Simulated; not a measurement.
# Sc: a scan of SCF settings

The cell (1 atom) is Sc as a measured crystal structure (space group Fm-3m). Source: COD entry 9008483, which need not be the ambient phase.

```
Sc
1.0
     0.00000    2.27050    2.27050
     2.27050    0.00000    2.27050
     2.27050    2.27050    0.00000
Sc
1
Direct
  0.00000 0.00000 0.00000
```

Atoms are numbered from 1 in the order listed.

Theory: DFT, r2SCAN, PAW, plane waves, scalar-relativistic.

| Item | Value |
| --- | --- |
| Plane-wave cutoff | 500 eV |
| k-point mesh | 10×10×10 (Γ-centred) |
| Occupations | Fermi–Dirac smearing, 0.1 eV |
| Spin | off |

The starting density is a sum of atomic densities corrected by a trained network, so it is already close to self-consistency.

Launched as:
```sh
dft run input.yaml --threads 2 --pin off --max-ram 5120MiB --backend cpu --events-out ev --progress --plain --runs-dir out
```

Machine: 2 threads of Arm Neoverse V1, with other jobs on the host.

Each row changes the named settings. The search for lower states is off throughout, and rows that name a mixer don't switch to direct minimisation unless they say so. “A, then B” is a new run with the settings A changed by B. Counts include iterations that the program adds to test a close or to solve more bands, and some failed runs stop two short of their limit.

```tsv
settings	iteration limit	outcome	wall time (s)	result against the default run
default SCF settings	default	converged in 6 iterations	1.7	reference
k-point mesh 5x5x5	100	converged in 6 iterations	0.71	free energy shifted by +16.1 meV/atom, pressure 4.7 GPa against 4.2
linear mixing, β 0.5, no preconditioner	100	converged in 9 iterations	1.3	the same free energy
cold smearing, width 2.0 eV	100	converged in 5 iterations	1.1	free energy shifted by -345 meV/atom, zero-width estimate shifted by -75.2 meV/atom, so these numbers say nothing of the material, pressure 8.0 GPa against 4.2
linear mixing, β 0.05, no preconditioner	100	converged in 98 iterations	7	the same free energy
misspelt key scf.maxiter	default	input refused	0.03	YAML parse error: error: line 18 column 3: unknown field `maxiter`, expected one of max_iter, algorithm, n_extra_bands, self_checks, convergence, lower_state_search, omitted_lower_state_checks, lower_solution_reach, mixing, [...]
0 bands beyond the filled ones	100	input refused	0.12	inconsistent input (scf.n_extra_bands, scf.occupations.method): n_bands = 6 leaves no empty band above the 6 bands per channel that the deck's 11 electrons occupy, [...]
0 bands beyond the filled ones, then 12 bands beyond the filled ones	100	converged in 6 iterations	1.3	the same free energy
Broyden, β 0.3, preconditioner Resta	100	converged in 7 iterations	1.2	the same free energy, Resta's filter was dropped, as the levels read as a metal's, so the mixing went unfiltered
Anderson, β 0.5, history 8, no preconditioner	100	converged in 6 iterations	1.2	the same free energy
iteration limit 8	8	converged in 5 iterations	1.1	the same free energy
cutoff 180 eV	100	converged in 7 iterations	0.58	free energy shifted by +4786 meV/atom, so these numbers say nothing of the material, pressure 2.8 GPa against 4.2
```

With the default settings (MSR1 mixing, preconditioner none) the run converges, with no gap on the k-mesh. At the default threshold and band count the same state takes 5 iterations at best (“iteration limit 8”) and 98 at worst (“linear mixing, β 0.05, no preconditioner”). 2 of 12 runs gave no result.
